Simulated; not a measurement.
# FeBiO₃ under strain: Quadrupolar parameters

The cell is an entry of the Crystallography Open Database (COD), relaxed with PBE at fixed cell and then changed (z compressed by 2 %, ions relaxed).

```cif
data_structure
_symmetry_space_group_name_H-M 'P 1'
_symmetry_Int_Tables_number 1
_cell_length_a 5.5599
_cell_length_b 5.5599
_cell_length_c 5.5599
_cell_angle_alpha 60.236
_cell_angle_beta 60.236
_cell_angle_gamma 60.236
_cell_volume 122.18
loop_
_atom_site_label
_atom_site_type_symbol
_atom_site_fract_x
_atom_site_fract_y
_atom_site_fract_z
_atom_site_occupancy
Fe1 Fe 0.78409 0.78409 0.78409 1
Fe2 Fe 0.28409 0.28409 0.28409 1
Bi3 Bi 0.00670 0.00670 0.00670 1
Bi4 Bi 0.50670 0.50670 0.50670 1
O5 O 0.05767 0.46991 0.60574 1
O6 O 0.46991 0.60574 0.05767 1
O7 O 0.60574 0.05767 0.46991 1
O8 O 0.10574 0.96991 0.55767 1
O9 O 0.55767 0.10574 0.96991 1
O10 O 0.96991 0.55767 0.10574 1
```

Atom numbers follow the list; atoms alike are taken as one site, whose name carries the number of the first.

Level of theory: DFT, PBE, plane waves and PAW, scalar-relativistic, collinear spin, 420 eV cutoff, Γ-centred 8×8×8 k-points, Fermi–Dirac smearing 0.05 eV. Start moments as typed (μB): 5 on each Fe, none on the rest. The program fits them to the shells of the files, so those used differ somewhat.

Conventions: |V_zz| ≥ |V_yy| ≥ |V_xx|, η = (V_xx − V_yy)/V_zz, C_Q = eQV_zz/h.

209Bi: I = 9/2, Q = -516.0 mb; ¹⁷O: I = 5/2, Q = -25.58 mb. Q values from Pyykkö, Mol. Phys. 116, 1328 (2018).

| site | atoms (order as listed) | first shell | V_xx, V_yy, V_zz (10²¹ V/m²) | η | C_Q (MHz) |
| --- | --- | --- | --- | --- | --- |
| Fe | 1, 2 | 6 O at 1.98–2.04 Å | 0.43, 0.43, -0.86 | 0.00 | – |
| Bi | 3, 4 | 6 O at 2.37–2.47 Å | 5.15, 5.15, -10.30 | 0.00 | 129 |
| O | 5, 6, 7, 8, 9, 10 | 2 Fe at 1.98–2.04 Å, 2 Bi at 2.37–2.47 Å; also 2 Bi at 3.21–3.27 Å | -0.13, -3.76, 3.89 | 0.93 | -2.41 |

An axis of threefold or higher order runs through Fe and Bi, so V_zz lies along it and η is zero.

Fe has no stable isotope with a ground-state quadrupole moment in the table, so no C_Q is given.

With no gap above 0.1 eV, as in a metal, the gradients can converge slowly in k. Spin–orbit coupling is left out, which by the program's warning shifts gradients at and beside heavy atoms such as Bi by some per cent, and by up to a factor of two. Semilocal functionals can leave a metal where correlation in the d or f shell opens a gap in the real compound, and that would change the values at and beside Fe. With these PAW files V_zz is typically within 2 to 3 % of all-electron values, but misses above 10 % occur on Fe. Measured BiFeO3 orders antiferromagnetically, but in this run all moments are parallel, as the start or the cell imposes: fields and spin densities carried over to other atoms belong to this order alone, and gaps, moments and gradients can differ too. Where η is near 1 the sign of V_zz means little.

The relaxation (5 steps) took 2.8 min of wall time (10 min of CPU time) and 1.3 GiB at its peak, on 4 threads of Intel Xeon Platinum 8488C (Sapphire Rapids) (x86_64; 16 cores open to the job, memory cap 8.0 GiB, no GPU), a shared host with a load of 0.7 a core.
